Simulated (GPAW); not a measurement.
Crystal: Cr.

```
CELL_PARAMETERS angstrom
2.71400 0.00000 0.00000
-1.35700 2.35039 0.00000
0.00000 0.00000 4.41000
ATOMIC_POSITIONS crystal
Cr 0.66667 0.33333 0.75000
Cr 0.33333 0.66667 0.25000
```

This isn't the form of Cr at room conditions, which is bcc.

Base run:

* Program: GPAW 26.7.0
* Functional: PBEsol
* Potentials or basis: PAW data sets generated in the run's folder for this functional
* Cutoff: 600 eV
* Basis: pw
* k mesh: 10 × 10 × 5
* Occupations: fermi-dirac, width 0.05 eV
* Spin: collinear spin, ferromagnetic start
* Starting moments: [3.0, 3.0] μB
* Hubbard terms: Cr d U = 2 eV

Its results: pressure 12.6 GPa; net moment 6.62 μB per cell; site moments Cr +2.94 μB.

Question: The run is repeated on the same cell with these changes: hubbard terms from Cr d U = 2 eV to Cr d U = 3 eV. What comes out?

Answer: Pressure 37.2 GPa; net moment 8.28 μB per cell; site moments Cr +3.59 μB.

Caveats: the U is typed as a test and isn't derived for this compound; the pressure on the cell as given is tens of GPa (some runs).

Not every run made on this cell is shown here.

Cost: of two timed runs behind this (PBEsol+U band structure; inputs of 2 atoms), the shorter took 58 s of wall time and the longer 65 s, on one thread of AMD EPYC 7R43 (Zen 3). The hosts were shared with other jobs.
